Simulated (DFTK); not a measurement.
# Sn2Pt (Fm-3m) in DFTK: a series of runs

One crystal, Sn2Pt, is run at these levels: PBE; tasks: single point.

Everything below comes from runs of DFTK 0.8.2. Logs are shortened: lines on timing, memory, paths and dates and some standing lists are left out, and cuts for length are marked.

### 1 The structure

It takes space group Fm-3m (No. 225, cubic). The conventional cell has a = 6.425 Å, b = 6.425 Å, c = 6.425 Å, α = 90.00°, β = 90.00°, γ = 90.00°. Pt (site symmetry m-3m) has 8 Sn at 2.78 Å as nearest neighbours. Sn (site symmetry -43m) is surrounded by 4 Pt at 2.78 Å.

### 2 Single point, PBE

The input, run.jl:

```julia
using DFTK
using PseudoPotentialData
using Unitful, UnitfulAtomic
using LinearAlgebra, Printf
include("save.jl")
disable_threading()

# lattice vectors are the columns
lattice = austrip(1u"Å") * [           0.0         3.2125         3.2125;
                   3.2125            0.0         3.2125;
                   3.2125         3.2125            0.0]
symbols   = [:Pt, :Sn, :Sn]
positions = [[0.0, 0.0, 0.0],
             [0.75, 0.75, 0.75],
             [0.25, 0.25, 0.25]]
pseudopotentials = PseudoFamily("dojo.nc.sr.pbe.v0_4_1.standard.upf")
elements = Dict(s => ElementPsp(s, pseudopotentials) for s in unique(symbols))
atoms    = [elements[s] for s in symbols]

build_model(lattice, positions; symmetries=true) =
    model_DFT(lattice, atoms, positions;
              functionals=PBE(),
              temperature=austrip(0.1u"eV"),
              smearing=Smearing.FermiDirac(),
              symmetries)
Ecut  = 42.0  # hartree
kgrid = [7, 7, 7]
tol   = 1e-6
to_GPa = ustrip(uconvert(u"GPa", 1u"hartree/bohr^3"))

model = build_model(lattice, positions)
basis = PlaneWaveBasis(model; Ecut, kgrid)
display(basis)
scfres = self_consistent_field(basis;
                               tol,
                               nbandsalg=AdaptiveBands(model; n_bands_converge=29))
display(scfres.energies)
@printf "Fermi level: %.6f eV\n" ustrip(auconvert(u"eV", something(scfres.εF, NaN)))
forces = compute_forces_cart(scfres)
println("Forces (eV/Å)")
for (s, f) in zip(symbols, forces)
    @printf "%-3s %12.6f %12.6f %12.6f\n" s ustrip.(auconvert.(u"eV/Å", f))...
end
stress = compute_stresses_cart(scfres)
println("Stress (GPa)")
display(round.(stress * to_GPa; digits=4))
println("Levels at the first k-point (eV): ", round.(ustrip.(auconvert.(u"eV", scfres.eigenvalues[1][1:scfres.n_bands_converge])); digits=4))
save_scf!(scfres; forces, stress)
```

Potentials or basis: dojo.nc.sr.pbe.v0_4_1.standard.upf (PBE).

On the command line:

```sh
$ julia --threads=1 run.jl  # save.jl only writes the numbers to a file and isn't shown; printed stress counts tension as positive; times include loading and compiling
```

Log:

```text
PlaneWaveBasis discretization:

    Ecut                 : 42.0 Ha
    fft_size             : (54, 54, 54), 157464 total points
    kgrid                : MonkhorstPack([7, 7, 7])
    num.   red. kpoints  : 343
    num. irred. kpoints  : 20

    Discretized Model(gga_x_pbe+gga_c_pbe, 3D):
        lattice (in Bohr)    : [0         , 6.07075   , 6.07075   ]
                               [6.07075   , 0         , 6.07075   ]
                               [6.07075   , 6.07075   , 0         ]
        unit cell volume     : 447.46 Bohr³

        atoms                : PtSn₂
        pseudopot. family    : PseudoFamily("dojo.nc.sr.pbe.v0_4_1.standard.upf")

        num. electrons       : 46
        spin polarization    : none
        temperature          : 0.0036749 Ha
        smearing             : DFTK.Smearing.FermiDirac()

        terms                : Kinetic()
                               AtomicLocal()
                               AtomicNonlocal()
                               Ewald(nothing)
                               PspCorrection()
                               Hartree()
                               Xc(gga_x_pbe, gga_c_pbe)
                               Entropy()
n     Energy            log10(ΔE)   log10(Δρ)   Diag   Δtime
---   ---------------   ---------   ---------   ----   ------
  1   -288.1930514869                   -0.68    5.5    15.4s
  2   -288.2481259410       -1.26       -1.20    1.1    7.07s
  3   -288.2527984474       -2.33       -2.05    3.0    8.85s
  4   -288.2529175044       -3.92       -2.72    1.9    7.98s
  5   -288.2529209468       -5.46       -3.22    2.4    8.42s
  6   -288.2529209885       -7.38       -3.47    2.5    8.89s
  7   -288.2529211319       -6.84       -4.39    1.2    6.86s
  8   -288.2529211363       -8.35       -4.68    4.0    10.4s
  9   -288.2529211367       -9.50       -5.11    2.1    7.15s
 10   -288.2529211367      -10.11       -6.27    2.5    8.77s
Energy breakdown (in Ha):
    Kinetic             131.5284361
    AtomicLocal         -202.0228725
    AtomicNonlocal      -36.7879419
    Ewald               -186.0680964
    PspCorrection       9.4415480
    Hartree             63.6412519
    Xc                  -67.9838167
    Entropy             -0.0014296

    total               -288.252921136735
Fermi level: 9.418240 eV
Forces (eV/Å)
Pt      0.000000     0.000000    -0.000000
Sn     -0.000000    -0.000000    -0.000000
Sn      0.000000     0.000000     0.000000
Stress (GPa)
3×3 StaticArraysCore.SMatrix{3, 3, Float64, 9} with indices SOneTo(3)×SOneTo(3):
 -6.7604   0.0      0.0
  0.0     -6.7604   0.0
  0.0      0.0     -6.7604
Levels at the first k-point (eV): [-89.7351, -43.9013, -43.9013, -43.9013, -12.6394, -12.6394, -12.5369, -12.5369, -12.5369, -12.3943, -12.3943, -12.3943, -12.278, -12.278, -2.478, 4.0318, 4.0318, 4.0318, 5.7092, 5.7092, 6.4711, 11.7864, 11.7864, 11.7864, 12.1066, 12.1066, 12.1066, 13.3673, 13.3673]
```

It took 3.2 min on 1 thread of Intel Xeon Platinum 8488C (Sapphire Rapids), shared host; peak memory 2.1 GiB.

What came out:

```
Free energy            : -7843.7616 eV
Pressure               : 6.8 GPa
Band gap on the k mesh : none (metal or under the smearing width)
```

Levels at points of the mesh, in eV from the Fermi level:
| k point | band 19 | band 20 | band 21 | band 22 | band 23 | band 24 | band 25 | band 26 | band 27 | band 28 |
| --- | --- | --- | --- | --- | --- | --- | --- | --- | --- | --- |
| (0.00, 0.00, 0.00) | -3.71 | -3.71 | -2.95 | 2.37 | 2.37 | 2.37 | 2.69 | 2.69 | 2.69 | 3.95 |

The run has no spin-orbit coupling, so splittings on Pt are missing.

### 3 Single point, PBE

Edit run.jl of step 2 so:

```diff
@@ -23,3 +23,3 @@
               temperature=austrip(0.1u"eV"),
-              smearing=Smearing.FermiDirac(),
+              smearing=Smearing.Gaussian(),
               symmetries)
```

Potentials or basis: dojo.nc.sr.pbe.v0_4_1.standard.upf (PBE).

On the command line:

```sh
$ julia --threads=1 run.jl  # save.jl only writes the numbers to a file and isn't shown; printed stress counts tension as positive; times include loading and compiling
```

Run time: 3.7 min. Hardware: 1 thread of Intel Xeon Platinum 8488C (Sapphire Rapids), shared host; peak memory 2.1 GiB.

Results (log left out):

```yaml
Free_energy: -7843.7457 eV
Pressure: 6.7 GPa
Band_gap_on_the_k_mesh: none (metal or under the smearing width)
```

Levels at points of the mesh, in eV from the Fermi level:
```csv
k point,band 21,band 22,band 23,band 24,band 25,band 26
"(0.00, 0.00, 0.00)",-2.97,2.35,2.35,2.35,2.67,2.67
```

### 4 Single point, PBE

Edit run.jl of step 3 so:

```diff
@@ -23,3 +23,3 @@
               temperature=austrip(0.1u"eV"),
-              smearing=Smearing.Gaussian(),
+              smearing=Smearing.MarzariVanderbilt(),
               symmetries)
```

Potentials or basis: dojo.nc.sr.pbe.v0_4_1.standard.upf (PBE).

On the command line:

```sh
$ julia --threads=1 run.jl  # save.jl only writes the numbers to a file and isn't shown; printed stress counts tension as positive; times include loading and compiling
```

Log:

```text
PlaneWaveBasis discretization:

    Ecut                 : 42.0 Ha
    fft_size             : (54, 54, 54), 157464 total points
    kgrid                : MonkhorstPack([7, 7, 7])
    num.   red. kpoints  : 343
    num. irred. kpoints  : 20

    Discretized Model(gga_x_pbe+gga_c_pbe, 3D):
        lattice (in Bohr)    : [0         , 6.07075   , 6.07075   ]
                               [6.07075   , 0         , 6.07075   ]
                               [6.07075   , 6.07075   , 0         ]
        unit cell volume     : 447.46 Bohr³

        atoms                : PtSn₂
        pseudopot. family    : PseudoFamily("dojo.nc.sr.pbe.v0_4_1.standard.upf")

        num. electrons       : 46
        spin polarization    : none
        temperature          : 0.0036749 Ha
        smearing             : DFTK.Smearing.MarzariVanderbilt()

        terms                : Kinetic()
                               AtomicLocal()
                               AtomicNonlocal()
                               Ewald(nothing)
                               PspCorrection()
                               Hartree()
                               Xc(gga_x_pbe, gga_c_pbe)
                               Entropy()
n     Energy            log10(ΔE)   log10(Δρ)   Diag   Δtime
---   ---------------   ---------   ---------   ----   ------
  1   -288.1925845182                   -0.68    5.5    18.6s
  2   -288.2478987852       -1.26       -1.22    1.1    7.50s
  3   -288.2521588285       -2.37       -2.04    3.0    10.4s
  4   -288.2522377575       -4.10       -2.81    1.8    8.02s
  5   -288.2522423648       -5.34       -3.35    2.8    9.35s
  6   -288.2522424718       -6.97       -3.70    2.8    9.46s
  7   -288.2522425024       -7.51       -4.26    2.0    7.73s
  8   -288.2522425054       -8.53       -4.63    3.0    8.97s
  9   -288.2522425057       -9.48       -5.50    2.4    9.30s
 10   -288.2522425058      -10.59       -5.89    3.5    10.3s
 11   -288.2522425058      -11.73       -6.40    1.8    8.18s
Energy breakdown (in Ha):
    Kinetic             131.5308409
    AtomicLocal         -202.0318613
    AtomicNonlocal      -36.7883690
    Ewald               -186.0680964
    PspCorrection       9.4415480
    Hartree             63.6482388
    Xc                  -67.9845504
    Entropy             0.0000070

    total               -288.252242505763
Fermi level: 9.436536 eV
Forces (eV/Å)
Pt      0.000000     0.000000    -0.000000
Sn     -0.000000    -0.000000    -0.000000
Sn      0.000000     0.000000     0.000000
Stress (GPa)
3×3 StaticArraysCore.SMatrix{3, 3, Float64, 9} with indices SOneTo(3)×SOneTo(3):
 -6.7478   0.0      0.0
  0.0     -6.7478   0.0
 -0.0      0.0     -6.7478
Levels at the first k-point (eV): [-89.7224, -43.8894, -43.8894, -43.8894, -12.6392, -12.6392, -12.5369, -12.5369, -12.5369, -12.3942, -12.3942, -12.3942, -12.2778, -12.2778, -2.4769, 4.0375, 4.0375, 4.0375, 5.7173, 5.7173, 6.4715, 11.7902, 11.7902, 11.7902, 12.1087, 12.1087, 12.1087, 13.3672, 13.3672]
```

Run time: 3.7 min. Hardware: 1 thread of Intel Xeon Platinum 8488C (Sapphire Rapids), shared host; peak memory 2.1 GiB.

What came out:

```yaml
Free_energy: -7843.7431 eV
Pressure: 6.7 GPa
Band_gap_on_the_k_mesh: none (metal or under the smearing width)
```

Levels at points of the mesh, in eV from the Fermi level:
```
           k point  band 21  band 22  band 23  band 24  band 25  band 26
(0.00, 0.00, 0.00)    -2.97     2.35     2.35     2.35     2.67     2.67
```

### 5 Single point, PBE

Edit run.jl of step 4 so:

```diff
@@ -23,3 +23,3 @@
               temperature=austrip(0.1u"eV"),
-              smearing=Smearing.MarzariVanderbilt(),
+              smearing=Smearing.MethfesselPaxton(1),
               symmetries)
```

On the command line:

```sh
$ julia --threads=1 run.jl  # save.jl only writes the numbers to a file and isn't shown; printed stress counts tension as positive; times include loading and compiling
```

Wall time 3.3 min (1 thread of Intel Xeon Platinum 8488C (Sapphire Rapids), shared host); peak memory 2.1 GiB.

It converged, with:

```yaml
Free_energy: -7843.7431 eV
Pressure: 6.7 GPa
Band_gap_on_the_k_mesh: none (metal or under the smearing width)
```

Levels at points of the mesh, in eV from the Fermi level:
```tsv
k point	band 21	band 22	band 23	band 24	band 25	band 26
(0.00, 0.00, 0.00)	-2.97	2.35	2.35	2.35	2.67	2.67
```

### 6 Single point, PBE

Edit run.jl of step 5 so:

```diff
@@ -23,3 +23,3 @@
               temperature=austrip(0.1u"eV"),
-              smearing=Smearing.MethfesselPaxton(1),
+              smearing=Smearing.MethfesselPaxton(2),
               symmetries)
```

Potentials or basis: dojo.nc.sr.pbe.v0_4_1.standard.upf (PBE).

On the command line:

```sh
$ julia --threads=1 run.jl  # save.jl only writes the numbers to a file and isn't shown; printed stress counts tension as positive; times include loading and compiling
```

Run time: 3.3 min. Hardware: 1 thread of Intel Xeon Platinum 8488C (Sapphire Rapids), shared host; peak memory 2.1 GiB.

The run converged. Its results:

| Quantity | Value |
| --- | --- |
| Free energy | -7843.7433 eV |
| Pressure | 6.7 GPa |
| Band gap on the k mesh | none (metal or under the smearing width) |

Levels at points of the mesh, in eV from the Fermi level:
```
           k point  band 21  band 22  band 23  band 24  band 25  band 26
(0.00, 0.00, 0.00)    -2.97     2.34     2.34     2.34     2.66     2.66
```

Spin-orbit coupling is left out, which matters for the levels of Pt.

### 7 The runs side by side

```tsv
smearing	gap on the mesh (eV)	pressure (GPa)
fermi-dirac 0.1 eV	none	6.8
gaussian 0.1 eV	none	6.7
cold 0.1 eV	none	6.7
methfessel-paxton order 1 0.1 eV	none	6.7
methfessel-paxton order 2 0.1 eV	none	6.7
```

Alike in all rows: task single point; level PBE; potentials or basis dojo.nc.sr.pbe.v0_4_1.standard.upf (PBE); no spin polarisation; cell as given; k mesh 7 × 7 × 7; cutoff (eV) 1143.

Every run on the cell as given and a fine mesh finds a metal.

Total energies depend on the potentials used, so only differences within one code and one set of settings carry meaning.
